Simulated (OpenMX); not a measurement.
**InAs in OpenMX: convergence with criterion**

Input of the first run (criterion 1.0e-3); the others differ in this setting and in those tied to it:

The input InAs.dat:

```
System.CurrrentDirectory             ./
System.Name                          InAs
DATA.PATH                            ./DFT_DATA13
level.of.stdout                      1
level.of.fileout                     0
Species.Number                       2
<Definition.of.Atomic.Species
  In  In7.0-s3p2d1           In_CA13
  As  As7.0-s3p2d1           As_CA13
Definition.of.Atomic.Species>

Atoms.Number                         4
Atoms.SpeciesAndCoordinates.Unit     Ang
<Atoms.SpeciesAndCoordinates
    1  In    0.0261292379    2.4912799400    0.1763193637   6.500  6.500
    2  In    2.0944671960    1.3159601470    3.5055816889   6.500  6.500
    3  As    0.1087378118    2.5331468338    2.6837645991   7.500  7.500
    4  As    2.0957024120    1.1851471063    6.1400579619   7.500  7.500
Atoms.SpeciesAndCoordinates>

Atoms.UnitVectors.Unit               Ang
<Atoms.UnitVectors
     4.3113997005    0.0000000000    0.0000000000
    -2.1556998503    3.7337816665    0.0000000000
     0.0000000000    0.0000000000    7.0887855800
Atoms.UnitVectors>

scf.XcType                           LDA
scf.SpinPolarization                 off
scf.ElectronicTemperature            580.226
scf.energycutoff                     500.0
scf.maxIter                          100
scf.EigenvalueSolver                 band
scf.Kgrid                            5 5 3
scf.Mixing.Type                      rmm-diisk
scf.Init.Mixing.Weight               0.05
scf.Min.Mixing.Weight                0.001
scf.Max.Mixing.Weight                0.3
scf.Mixing.History                   25
scf.Mixing.StartPulay                8
scf.criterion                        1.0e-3
scf.stress.tensor                    on
MD.Type                              nomd
```

Potentials or basis: OpenMX 2013 LDA set, In7.0-s3p2d1, As7.0-s3p2d1, grid cutoff 500 Ry.

Command:

```bash
$ openmx InAs.dat -nt 1 > InAs.std
```

The cell isn't the ideal one: atoms moved at random, drawn with an rms of 0.15 Å.

The cell comes from a database or a generator and needn't be the stable form of this composition.

Hardware: 1 thread of Arm Neoverse V1, on a shared host.

```
criterion  energy less the tightest run, at zero smearing (meV/atom)  SCF cycles  CPU time (s)  peak memory (GiB)
   1.0e-3                                                       0.01          12            57                1.1
   1.0e-4                                                      -0.01          13            59                1.1
   1.0e-5                                                       0.00          14            61                1.1
   1.0e-6                                                       0.00          15            63                1.1
   1.0e-7                                                       0.00          16            65                1.1
   1.0e-8                                                       0.00          18            70                1.1
   1.0e-9                                                       0.00          18            70                1.1
  1.0e-10                                                       0.00          21            76                1.1
```

Against the tightest run, the energy stays within 1 meV/atom from 1.0e-3 on. The tightest run that finished is the yardstick and may itself not be fully converged.

Caveat, for the tightest run too: spin-orbit coupling is left out, which moves the levels of the heavy elements; an odd mesh through Γ misses points on the zone boundary, where band edges often lie; the basis of atomic orbitals isn't converged, which shifts pressures, moduli and gaps.
